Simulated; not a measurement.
SiO2: a vibration from a frozen displacement

These are results of an electronic-structure code, DFT PBEsol, scalar-relativistic, plane waves, PAW, not measurements. Cutoff 420 eV, Γ-centred 6×6×4 k-points, Gaussian smearing of 0.05 eV. No spin polarisation. Energies are free energies at this smearing, counted from the undisturbed cell; pressure is positive in compression.

Reference structure (relaxed at this level):

```
Si O
1.0
     4.28475   -2.47374    0.00005
     4.28475    2.47374    0.00005
     0.00006    0.00000    5.44050
Si O
3 6
Direct
  0.47018 0.00011 0.16667
  0.52961 0.47039 0.50000
  0.99989 0.52982 0.83333
  0.26693 0.58758 0.71454
  0.85442 0.41260 0.61880
  0.58740 0.14558 0.38120
  0.14535 0.26716 0.04790
  0.41242 0.73307 0.28546
  0.73284 0.85465 0.95210
```

Atom 1 (Si) is moved by x along the Cartesian unit vector (0.000, 1.000, 0.000); the cell and all other atoms stay fixed. The cell's volume is 115.33 Å³; the moved atoms weigh 28.085 u together and the others 152.164 u.

```
  x (Å)  ΔE (meV/cell) total force on the moved atoms along the move (eV/Å) pressure (GPa)
-0.2000         763.44                                                7.1562          2.0019
-0.1600         501.21                                                5.9404          1.3469
-0.1200         289.48                                                4.6292          0.8055
-0.0800         132.27                                                3.2130          0.3934
-0.0400          34.04                                                1.6767          0.1273
 0.0000           0.00                                               -0.0001          0.0248
 0.0800         150.20                                               -3.8887          0.3932
 0.1200         350.56                                               -6.1727          0.9093
 0.1600         647.80                                               -8.7410          1.6802
 0.2000        1054.28                                              -11.6435          2.7328
```

Q: What frequency belongs to this motion?

A: The force constant is k = −dF/dx = 44.149 eV/Å², from the parabola through x = -0.0400, 0 and 0.0800. In every cell the moved atoms swing against the rest, so the mass is μ = m₁m₂/(m₁ + m₂) = 23.709 u, and ν̃ = 521.5 cm⁻¹ × √(|k|/μ) = 712 cm⁻¹. Steps this long are already anharmonic: the energies of the same points give k = 45.477 eV/Å², so the harmonic k is uncertain by that gap or more. The pattern needn't be a normal mode: ν̃² is then a weighted mean of the squared nonzero frequencies at the zone centre of this cell, taken without macroscopic field, so it lies between the lowest and the highest of them.

Q: How far does the harmonic law reach?

A: At x = -0.200 Å, kx²/2 = 882.98 meV against the computed 763.44 meV (-13.5 %): the well softens in this direction at large amplitude.

Cost: 10 runs of about 7.4 core-minutes in all, on Intel Xeon Processor @ 2.50GHz (Skylake/Cascade Lake) (shared hosts).